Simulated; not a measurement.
GdS (Fm-3m); free moments from the typed start.

```
CELL_PARAMETERS angstrom
0.00000 2.79560 2.79560
2.79560 0.00000 2.79560
2.79560 2.79560 0.00000
ATOMIC_POSITIONS crystal
Gd 0.00000 0.00000 0.00000
S 0.50000 0.50000 0.50000
```

Geometry: a structure from the Materials Project; nothing is relaxed.

Functional, mesh and filling: PBE, 12×12×12 k mesh, Fermi–Dirac smearing of 0.05 eV. PAW means the program on its default frozen-core files. Site moments are integrated in spheres about the atoms. Start moments (μB): Gd1 7.

The self-consistent cycle went as follows.

```
iteration  Harris–Foulkes energy less the last (meV)  density residual (eV)  M (μB)  ∫|m| (μB)
        1                                    -99.161                6.0e-01  6.7061     6.7952
        2                                     20.663                2.0e-01  6.7105     6.7972
        3                                     44.764                3.3e-02  6.7070     6.7971
        4                                     21.219                1.1e-02  6.7236     6.8192
        5                                      0.317                2.4e-03  6.7877     6.8713
        6                                      0.025                1.4e-04  6.7997     6.8793
        7                                      0.017                8.8e-06  6.7998     6.8791
        8                                      0.000                3.6e-07  6.8025     6.8812
        9                                      0.000                1.1e-08  6.8025     6.8813
       10                                      0.000                8.9e-10  6.8026     6.8813
```

Site moments (μB): Gd1 6.77, S2 -0.03. Cell moment 6.80 μB.

Without U a semilocal functional puts the f levels too near the Fermi level, which can change moments and the order of magnetic states; site and cell moments are spin moments. Spin–orbit coupling is left out although heavy atoms are present. With open f shells a run can end in a state that isn't the lowest. These are results for the start and cell typed. The real compound can order otherwise, in a larger cell, or not at all, since semilocal functionals without spin fluctuations often overstate magnetism; near a collapse of the moment, mesh and smearing move it by tens of per cent.

A run of the calculation behind this (2 atoms in its input) took 11 s of wall time on 2 threads of Intel Xeon Platinum 8259CL (Skylake/Cascade Lake), with a peak memory of 0.5 GiB. The command was `dft run input.yaml --threads 2 --pin off --max-ram 5120MiB --backend cpu --events-out ev --progress --plain --runs-dir out`. The host was shared, and the program was a development build.
